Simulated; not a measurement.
The system is SnIr.

```
CELL_PARAMETERS angstrom
3.98000 0.00000 0.00000
-1.99000 3.44678 0.00000
0.00000 0.00000 5.55600
ATOMIC_POSITIONS crystal
Ir 0.00000 0.00000 0.50000
Ir 0.00000 0.00000 0.00000
Sn 0.66667 0.33333 0.75000
Sn 0.33333 0.66667 0.25000
```

| Item | Value |
| --- | --- |
| Program | unnamed code |
| Task | single point |
| Functional | PBE |
| Potentials or basis | built-in PAW |
| Cutoff | 420 eV (not typed: the program's choice for these potentials) |
| k mesh | 8 × 8 × 5 |
| Occupations | fermi-dirac, width 0.05 eV |
| Spin | no spin polarisation |

On this cell: pressure 7.9 GPa; largest force under 0.003 eV/Å; band gap on the k mesh none (metal or under the smearing width).

The same run follows on a disturbed copy (atoms moved at random, drawn with an rms of 0.05 Å):

```
Ir Sn
1.0
     3.98000    0.00000    0.00000
    -1.99000    3.44678    0.00000
     0.00000    0.00000    5.55600
Ir Sn
2 2
Direct
  0.99774 0.99818 0.48742
  0.00777 0.01268 0.00122
  0.66896 0.33059 0.76050
  0.32380 0.65780 0.24583
```

Task: What does the disturbed cell give?

Result: The energy (extrapolated to zero smearing) moves by +23.0 meV/atom; pressure 8.7 GPa; largest force 1.063 eV/Å; band gap on the k mesh none (metal or under the smearing width).

Forces in eV/Å, atoms in the order of the input:
```
Ir  -0.016 -0.170  1.049
Ir  -0.039 -0.648 -0.523
Sn  -0.172  0.245 -0.840
Sn   0.227  0.573  0.313
```

Stress tensor (GPa, compression positive):
```
 7.15 -0.90  0.08
-0.90  8.56  0.08
 0.08  0.08 10.38
```

Timing: of two timed runs behind this (PBE single point; inputs of 4 atoms), the shorter took 2.3 s of wall time and the longer 24 s, on one thread of Intel Xeon at 2.3 GHz. Launch command: `dft run input.yaml --threads 1 --pin off --max-ram 3584MiB --backend cpu --events-out ev --progress --plain --runs-dir out`. The hosts were shared with other jobs. The program was a development build.
